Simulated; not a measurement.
Crystal: ZnSO4.

```
CELL_PARAMETERS angstrom
0.00000 3.87280 3.87280
3.87280 0.00000 3.87280
3.87280 3.87280 0.00000
ATOMIC_POSITIONS crystal
Zn 0.75000 0.75000 0.75000
S 0.00000 0.00000 0.00000
O 0.32488 0.89171 0.89171
O 0.89171 0.32488 0.89171
O 0.89171 0.89171 0.89171
O 0.89171 0.89171 0.32488
```

The cell comes from a database or a generator and needn't be the stable form of this composition.

```yaml
Program: an electronic-structure code
Task: relaxation of cell and atoms
Functional: PBE
Potentials_or_basis: built-in PAW
Cutoff: "420 eV (not typed: the program's choice for these potentials)"
k_mesh: 6 × 6 × 6
Occupations: fermi-dirac, width 0.05 eV
Spin: no spin polarisation
```

At the start: volume 19.36 Å³/atom.

Question: Where does the relaxation end?

Answer: It ends after 7 steps and the volume is 20.31 Å³/atom (+4.9 %); space group F-43m (No. 216, to 0.05 Å).

Step by step:
```csv
step,energy change (eV),largest force (eV/Å),volume (Å³)
1,0.0000,1.2414,116.17
2,-0.0630,0.6744,118.56
3,-0.0851,0.0479,121.26
4,-0.0848,0.0022,121.44
5,-0.1035,0.0043,121.44
6,-0.1028,0.0032,121.83
7,-0.1039,0.0030,121.83
```

Final structure:
```
CELL_PARAMETERS angstrom
0.00000 3.93470 3.93470
3.93470 0.00000 3.93470
3.93470 3.93470 0.00000
ATOMIC_POSITIONS crystal
Zn 0.75000 0.75000 0.75000
S 0.00000 0.00000 0.00000
O 0.32554 0.89149 0.89149
O 0.89149 0.32554 0.89149
O 0.89149 0.89149 0.89149
O 0.89149 0.89149 0.32554
```

Caveat: the plane-wave basis is chosen anew once the cell has moved, so the energies of steps on either side of that aren't comparable; the pressure holds a Pulay correction of +0.4 GPa for the finite cutoff.

Cost: a run of the PBE cell relaxation behind this (6 atoms in its input) took 22 s on one thread of Intel Xeon at 2.3 GHz, with a peak memory of 0.4 GiB. Launch command: `dft run input.yaml --threads 1 --pin off --max-ram 3584MiB --backend cpu --events-out ev --progress --plain --runs-dir out`. The host was shared with other jobs. The program was a development build.
